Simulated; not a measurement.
# How settings move the results for MnSe

```
Mn Se
1.0
     0.00000    2.96054    2.96054
     2.96054    0.00000    2.96054
     2.96054    2.96054    0.00000
Mn Se
1 1
Direct
  0.00000 0.00000 0.00000
  0.75000 0.75000 0.75000
```

Atom numbers follow the list: Mn1, Se2.

The cell is the one relaxed in the Materials Project (mp-2293), not relaxed further here; entries there can be hypothetical.

Other magnetic orders may lie lower; this is the state that the run reached.

All numbers below come from DFT, LDA, all-electron LAPW, scalar-relativistic.

Sampling and basis: a Γ-centred 10×10×10 k mesh, Fermi–Dirac smearing of 0.08 eV, basis error target 0.5 meV/atom, spin-polarised from start moments Mn1 4 μB. One setting is then changed at a time.

```json
{"k mesh": "10×10×10 (base)", "free energy less the base's (meV/atom)": "0.0", "P (GPa)": "-4.95", "moment (μB)": "4.875", "cutoff chosen (eV)": "296"}
{"k mesh": "3×3×3", "free energy less the base's (meV/atom)": "45.8", "P (GPa)": "-5.30", "moment (μB)": "4.776", "cutoff chosen (eV)": "296"}
{"k mesh": "5×5×5", "free energy less the base's (meV/atom)": "2.3", "P (GPa)": "-5.14", "moment (μB)": "4.843", "cutoff chosen (eV)": "296"}
{"k mesh": "8×8×8", "free energy less the base's (meV/atom)": "-0.4", "P (GPa)": "-5.01", "moment (μB)": "4.869", "cutoff chosen (eV)": "296"}
{"k mesh": "14×14×14", "free energy less the base's (meV/atom)": "0.1", "P (GPa)": "-4.97", "moment (μB)": "4.873", "cutoff chosen (eV)": "296"}
```

Run times: 5 timed runs behind this (inputs of 2 atoms) needed 8.5 s to 2.5 min of wall time each (median 44 s), on one thread (processor not recorded). The program was a development build.
